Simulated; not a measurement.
CsCl: what relativity and spin–orbit coupling change

```
CELL_PARAMETERS angstrom
0.00000 3.51000 3.51000
3.51000 0.00000 3.51000
3.51000 3.51000 0.00000
ATOMIC_POSITIONS crystal
Cs 0.00000 0.00000 0.00000
Cl 0.50000 0.50000 0.50000
```

Atom numbers follow the list: Cs1, Cl2.

The cell is COD entry 9008620, as deposited and not checked against the literature; nothing was relaxed.

One fixed cell is solved with PBE by full-potential LAPW under different relativistic treatments. Pressure is positive in compression.

The runs use a Γ-centred 6×6×6 k mesh, Fermi–Dirac smearing of 0.02 eV, basis error target 0.5 meV/atom, no spin polarisation.

| setting | P (GPa) | gap over the k mesh and a high-symmetry path (eV) | lowest level at Γ above −25 eV, from the valence-band top or, without a gap, the Fermi level (eV) |
| --- | --- | --- | --- |
| scalar-relativistic | 0.32 | 4.91 | -18.94 |
| non-relativistic | 0.50 | 5.25 | -16.88 |
| with spin–orbit coupling | 0.31 | 4.83 | -18.99 |

Run times: 3 timed runs behind this (inputs of 2 atoms) took 5.9 to 57 s of wall time each, on one thread of Arm Neoverse V1 (where recorded). Some hosts were shared with other jobs. The program was a development build.
